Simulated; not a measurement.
# SiO2: a vibration from a frozen displacement

These are results of an electronic-structure code, DFT r2SCAN, scalar-relativistic, plane waves, PAW, not measurements. Settings: plane waves to 500 eV, k-mesh 6×6×4 (Γ-centred), Gaussian smearing 0.05 eV. No spin polarisation. Energies are free energies at this smearing, counted from the undisturbed cell; pressure is positive in compression.

Reference structure (relaxed at this level):

```
Si O
1.0
     4.26245   -2.46090    0.00000
     4.26245    2.46090    0.00000
     0.00000    0.00000    5.41684
Si O
3 6
Direct
  0.46900 0.00010 0.16667
  0.53079 0.46921 0.50000
  0.99990 0.53100 0.83333
  0.26869 0.58688 0.71525
  0.85548 0.41331 0.61808
  0.58669 0.14452 0.38192
  0.14433 0.26894 0.04860
  0.41312 0.73131 0.28475
  0.73106 0.85567 0.95140
```

Every O atom is moved by x along the Cartesian unit vector (-0.954, 0.225, -0.201); the cell and all other atoms stay fixed. The cell's volume is 113.64 Å³; the moved atoms weigh 95.994 u together and the others 84.255 u.

```csv
x (Å),ΔE (meV/cell),total force on the moved atoms along the move (eV/Å),pressure (GPa)
-0.5000,13093.29,53.5499,38.9099
-0.3750,7279.13,39.4315,22.8371
-0.2500,3216.41,25.7198,10.5155
-0.1250,811.95,12.8591,2.7290
0.0000,0.00,0.0003,0.0001
0.1250,892.35,-14.8190,2.9923
0.2500,3902.97,-34.4078,12.6590
0.3750,9820.58,-61.7881,30.2173
0.4375,14208.91,-79.0462,42.2648
0.5000,19750.90,-98.6739,56.5273
```

Task: What frequency belongs to this motion?

Result: The force constant is k = −dF/dx = 110.712 eV/Å², from the parabola through x = -0.1250, 0 and 0.1250. In every cell the moved atoms swing against the rest, so the mass is μ = m₁m₂/(m₁ + m₂) = 44.871 u, and ν̃ = 521.5 cm⁻¹ × √(|k|/μ) = 819 cm⁻¹. The pattern needn't be a normal mode: ν̃² is then a weighted mean of the squared nonzero frequencies at the zone centre of this cell, taken without macroscopic field, so it lies between the lowest and the highest of them.

Task: How far does the harmonic law reach?

Result: At x = -0.500 Å, kx²/2 = 13839.03 meV against the computed 13093.29 meV (-5.4 %): the well is still close to harmonic there.

Cost: 10 runs of about 11 core-minutes in all, on Arm Neoverse V2 (shared hosts).